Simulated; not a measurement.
All numbers below come from DFT PBE, scalar-relativistic, plane waves, PAW. Settings: cutoff 420 eV, Γ-centred meshes spaced at most about 0.3 Å⁻¹, and about 0.25 Å⁻¹ or finer for metals (2π included), Gaussian smearing. No spin polarisation.

Temperature and zero-point effects are left out.

Two relaxed structures of ScRu2:

A.

```
CELL_PARAMETERS angstrom
5.13106 0.00000 0.00000
-2.56553 4.44363 0.00000
0.00000 0.00000 8.62757
ATOMIC_POSITIONS crystal
Sc 0.33333 0.66667 0.43203
Sc 0.66667 0.33333 0.56797
Sc 0.66667 0.33333 0.93203
Sc 0.33333 0.66667 0.06797
Ru 0.17196 0.34392 0.75000
Ru 0.17196 0.82804 0.75000
Ru 0.34392 0.17196 0.25000
Ru 0.82804 0.65608 0.25000
Ru 0.65608 0.82804 0.75000
Ru 0.00000 0.00000 0.00000
Ru 0.82804 0.17196 0.25000
Ru 0.00000 0.00000 0.50000
```

B.

```
CELL_PARAMETERS angstrom
4.40327 0.00000 0.00000
-2.20163 3.81334 0.00000
0.00000 0.00000 2.89670
ATOMIC_POSITIONS crystal
Sc 0.00000 0.00000 0.00000
Ru 0.33333 0.66667 0.50000
Ru 0.66667 0.33333 0.50000
```

Task: Which would you expect to be lower, and how large is the difference?

Result: A is lower, by 285 meV/atom. A has the hexagonal Laves (C14) type, space group P6_3/mmc (No. 194), 16.4 Å³/atom and no gap on its mesh; B has space group P6/mmm (No. 191), 16.2 Å³/atom and no gap. Counting all near atoms (those within 1.25 times the shortest distance at each site; a plus sign parts nearer from farther groups), A has Sc 16, Ru 6+6 and B has Sc 14, Ru 3+8. Origin: A, reached from a Materials Project cell; B, invented.

Cells relaxed within their symmetry can be saddle points.
